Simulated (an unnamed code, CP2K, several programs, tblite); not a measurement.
Energy against volume for In₂HgTe₄ (started from an entry of an open crystallographic database), at fixed shape and fractional coordinates, computed by several methods (PBE and r2SCAN, where shown, with plane waves in the unnamed code); the cell shown is that of r2SCAN. With free coordinates or axes held, a curve is too stiff, and on another method's shape its minimum isn't the method's own volume. The symmetry is I-4 (No. 82, tetragonal); conventional cell a = 6.355 Å, c = 12.573 Å, 36.27 Å³ an atom. In is surrounded by 4 Te at 2.82 Å; Hg is surrounded by 4 Te at 2.86 Å; Te is surrounded by 2 In at 2.82 Å and 1 Hg at 2.86 Å. No spin polarisation and no zero-point or thermal motion. Energies count from each curve's lowest point; fits are third-order Birch-Murnaghan.

```
In Hg Te
1.0
    -3.17767    3.17767    6.28656
     3.17767   -3.17767    6.28656
     3.17767    3.17767   -6.28656
In Hg Te
2 1 4
Cartesian
  0.0000 3.1777 3.1433
  0.0000 0.0000 6.2866
  0.0000 0.0000 0.0000
  1.7426 1.4694 1.7202
  1.4694 4.6127 -1.7202
  1.4350 1.7083 8.0067
  1.7083 -1.4350 4.5664
```

GFN2-xTB (tblite), on the shape of the cell shown, as a cluster of 56 atoms at the zone centre:
```
V (Å³/atom)  E (meV/atom)
     31.921        138.77
     34.097         45.87
     36.274          5.05
     38.450          0.00
     40.627         19.04
```
V₀ = 37.72 Å³ an atom and B₀ = 35 GPa.

PBE, on the shape of its own relaxed cell:
```csv
V (Å³/atom),E (meV/atom)
35.010,16.50
36.127,3.84
37.245,0.00
38.362,3.55
39.479,13.27
```
V₀ = 37.23 Å³ an atom and B₀ = 35 GPa.

PBE/SZV (CP2K), on the shape of the cell shown:
```tsv
V (Å³/atom)	E (meV/atom)
31.921	276.19
34.097	132.70
36.274	48.99
38.450	8.66
40.627	0.00
```
The lowest point is an end point, so the minimum isn't bracketed.

Q: r2SCAN, on the shape of its own relaxed cell, gives
```tsv
V (Å³/atom)	E (meV/atom)
34.097	18.63
35.185	4.34
36.274	0.00
37.362	4.01
38.450	15.03
```
What equilibrium volume and bulk modulus follow?

A: V₀ = 36.26 Å³ an atom and B₀ = 41 GPa.

light PBE (260 eV, its own mesh), on the shape of the cell shown:
```tsv
V (Å³/atom)	E (meV/atom)
33.372	68.92
34.823	31.27
36.274	8.45
37.725	0.00
39.176	28.51
40.627	16.19
```
The points scatter about a smooth fit, as a low cutoff and a light mesh can make them, so no fit is quoted.

Wall time of the runs, where recorded: PBE single point in the unnamed code (11 runs, 7 atoms), 1.4 to 32 s each on 2 threads; r2SCAN single point in the unnamed code (5 runs, 7 atoms), 56 to 64 s each on 2 threads. They ran on Arm Neoverse V1. The times give a sense of scale, and aren't a controlled comparison. The hosts were shared, so the times are rough. The unnamed code was a development build.
